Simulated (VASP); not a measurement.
Crystal: Sb2Ru.

```
CELL_PARAMETERS angstrom
5.95140 0.00000 0.00000
0.00000 6.67430 0.00000
0.00000 0.00000 3.17900
ATOMIC_POSITIONS crystal
Sb 0.18120 0.35900 0.00000
Sb 0.81880 0.64100 0.00000
Sb 0.68120 0.14100 0.50000
Sb 0.31880 0.85900 0.50000
Ru 0.00000 0.00000 0.00000
Ru 0.50000 0.50000 0.50000
```

```yaml
Program: VASP 6.6.1
Task: relaxation of cell and atoms
Functional: PBE
Potentials_or_basis: VASP PAW PBE potentials, release 64 (Sb, Ru)
Cutoff: 300 eV
k_mesh: 3 × 3 × 6
Occupations: methfessel-paxton, width 0.1 eV
Spin: no spin polarisation
```

At the start: pressure 4.3 GPa; volume 21.05 Å³/atom.

Task: How do energy, volume and symmetry change on relaxing?

Result: Over 8 steps the energy falls by 10.0 meV/atom and the volume is 21.77 Å³/atom (+3.4 %); space group Pnnm (No. 58, to 0.05 Å).

The path:
| step | energy change (eV) | largest force (eV/Å) | pressure (GPa) | volume (Å³) |
| --- | --- | --- | --- | --- |
| 1 | 0.0000 | 0.1818 | 4.34 | 126.27 |
| 2 | 0.0566 | 0.1955 | -5.28 | 136.97 |
| 3 | -0.0570 | 0.1301 | -0.09 | 130.55 |
| 4 | -0.0570 | 0.1304 | -0.01 | 130.46 |
| 5 | -0.0594 | 0.0617 | 0.04 | 130.49 |
| 6 | -0.0598 | 0.0257 | 0.06 | 130.51 |
| 7 | -0.0600 | 0.0093 | -0.07 | 130.66 |
| 8 | -0.0601 | 0.0047 | -0.03 | 130.62 |

Final structure:
```
Sb Ru
1.0
     6.01998    0.00000    0.00000
     0.00000    6.73826    0.00000
     0.00000    0.00000    3.21999
Sb Ru
4 2
Direct
  0.18242 0.35740 0.00000
  0.81758 0.64260 0.00000
  0.68242 0.14260 0.50000
  0.31758 0.85740 0.50000
  0.00000 0.00000 0.00000
  0.50000 0.50000 0.50000
```

The PBE cell relaxation behind this (6 atoms in its input) took 29 s (wall time) on 2 MPI ranks of Intel Xeon 6975P-C (Granite Rapids). The command was `mpirun -np 2 vasp_std > vasp.out`. The host was shared with other jobs.
